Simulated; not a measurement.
A relaxation computed with an electronic-structure code, from input to last step.

```yaml
crystal:
  lattice:
    - [3.6559666702, 0.0, 0.0]
    - [0.0, 3.6559666702, 0.0]
    - [0.0, 0.0, 8.3086629216]
  atoms:
    - { symbol: Ti, position: [0.5, 0.0, 0.2476095394] }
    - { symbol: Ti, position: [0.0, 0.5, 0.7523904606] }
    - { symbol: Ge, position: [0.0, 0.0, 0.0] }
    - { symbol: Ge, position: [0.5, 0.5, 0.0] }
    - { symbol: Sb, position: [0.5, 0.0, 0.6161977772] }
    - { symbol: Sb, position: [0.0, 0.5, 0.3838022228] }
basis:
  ecutwfc: 420
kpoints:
  mp_grid: { grid: [10, 10, 6] }
hamiltonian:
  xc: pbesol
scf:
  occupations: { method: gaussian, width: 0.1 }
output:
  forces: true
  stress: true
  eigenvalues: true
relax:
  adjacent_minimum: "off"
  f_tol: 0.008
  max_steps: 40
  cell: { stress_tol: 0.015, fix: [c, angles] }
```

```bash
dft run input.yaml --threads 1 --pin off --max-ram 2560MiB --backend cpu --events-out ev --progress --plain --runs-dir out
```

Computed with an electronic-structure code, DFT PBEsol, scalar-relativistic, plane waves, PAW.

Of 6 frames 5 are shown, positions in Å and forces in eV/Å; the SCF threshold varies from step to step. Steps run on the plane waves of an earlier cell, with a Pulay correction in the pressure. The basis is chosen afresh for the last frame, the zero of the energies, and at times for earlier ones too; energy and pressure can step there, also at an unchanged geometry. Where two frames share a geometry here, they differ by under 2 meV/atom and 0.3 GPa.

```xyz
6
Lattice="3.6560 0.0000 0.0000 0.0000 3.6560 0.0000 0.0000 0.0000 8.3087" Properties=species:S:1:pos:R:3:forces:R:3 pbc="T T T" step=1 free_energy_over_end_meV_per_atom=0.24 pressure_GPa=-0.95
Ti    1.8280    0.0000    2.0573    0.0000    0.0000   -0.0880
Ti    0.0000    1.8280    6.2514    0.0000    0.0000    0.0880
Ge    0.0000    0.0000    0.0000    0.0000    0.0000    0.0000
Ge    1.8280    1.8280    0.0000    0.0000    0.0000    0.0000
Sb    1.8280    0.0000    5.1198    0.0000    0.0000   -0.0584
Sb    0.0000    1.8280    3.1889    0.0000    0.0000    0.0584
6
Lattice="3.6647 0.0000 0.0000 0.0000 3.6647 0.0000 0.0000 0.0000 8.3087" Properties=species:S:1:pos:R:3:forces:R:3 pbc="T T T" step=2 free_energy_over_end_meV_per_atom=0.22 pressure_GPa=-1.49
Ti    1.8323    0.0000    2.0445    0.0000    0.0000    0.0725
Ti    0.0000    1.8323    6.2642    0.0000    0.0000   -0.0725
Ge    0.0000    0.0000    0.0000    0.0000    0.0000    0.0000
Ge    1.8323    1.8323    0.0000    0.0000    0.0000    0.0000
Sb    1.8323    0.0000    5.1068    0.0000    0.0000    0.0768
Sb    0.0000    1.8323    3.2018    0.0000    0.0000   -0.0768
6
Lattice="3.6623 0.0000 0.0000 0.0000 3.6623 0.0000 0.0000 0.0000 8.3087" Properties=species:S:1:pos:R:3:forces:R:3 pbc="T T T" step=3 free_energy_over_end_meV_per_atom=0.02 pressure_GPa=-1.33
Ti    1.8311    0.0000    2.0498    0.0000    0.0000    0.0047
Ti    0.0000    1.8311    6.2589    0.0000    0.0000   -0.0047
Ge    0.0000    0.0000    0.0000    0.0000    0.0000    0.0000
Ge    1.8311    1.8311    0.0000    0.0000    0.0000    0.0000
Sb    1.8311    0.0000    5.1160    0.0000    0.0000   -0.0102
Sb    0.0000    1.8311    3.1927    0.0000    0.0000    0.0102
6
Lattice="3.6620 0.0000 0.0000 0.0000 3.6620 0.0000 0.0000 0.0000 8.3087" Properties=species:S:1:pos:R:3:forces:R:3 pbc="T T T" step=4 free_energy_over_end_meV_per_atom=0.02 pressure_GPa=-1.32
Ti    1.8310    0.0000    2.0511    0.0000    0.0000   -0.0095
Ti    0.0000    1.8310    6.2576    0.0000    0.0000    0.0095
Ge    0.0000    0.0000    0.0000    0.0000    0.0000    0.0000
Ge    1.8310    1.8310    0.0000    0.0000    0.0000    0.0000
Sb    1.8310    0.0000    5.1145    0.0000    0.0000    0.0008
Sb    0.0000    1.8310    3.1941    0.0000    0.0000   -0.0008
6
Lattice="3.6614 0.0000 0.0000 0.0000 3.6614 0.0000 0.0000 0.0000 8.3087" Properties=species:S:1:pos:R:3:forces:R:3 pbc="T T T" step=6 free_energy_over_end_meV_per_atom=0.00 pressure_GPa=-1.29
Ti    1.8307    0.0000    2.0502    0.0000    0.0000   -0.0001
Ti    0.0000    1.8307    6.2584    0.0000    0.0000    0.0001
Ge    0.0000    0.0000    0.0000    0.0000    0.0000    0.0000
Ge    1.8307    1.8307    0.0000    0.0000    0.0000    0.0000
Sb    1.8307    0.0000    5.1146    0.0000    0.0000    0.0000
Sb    0.0000    1.8307    3.1940    0.0000    0.0000    0.0000
```

It took 2.6 min on 1 thread of Arm Neoverse V2 (shared host), peak memory 0.63 GiB.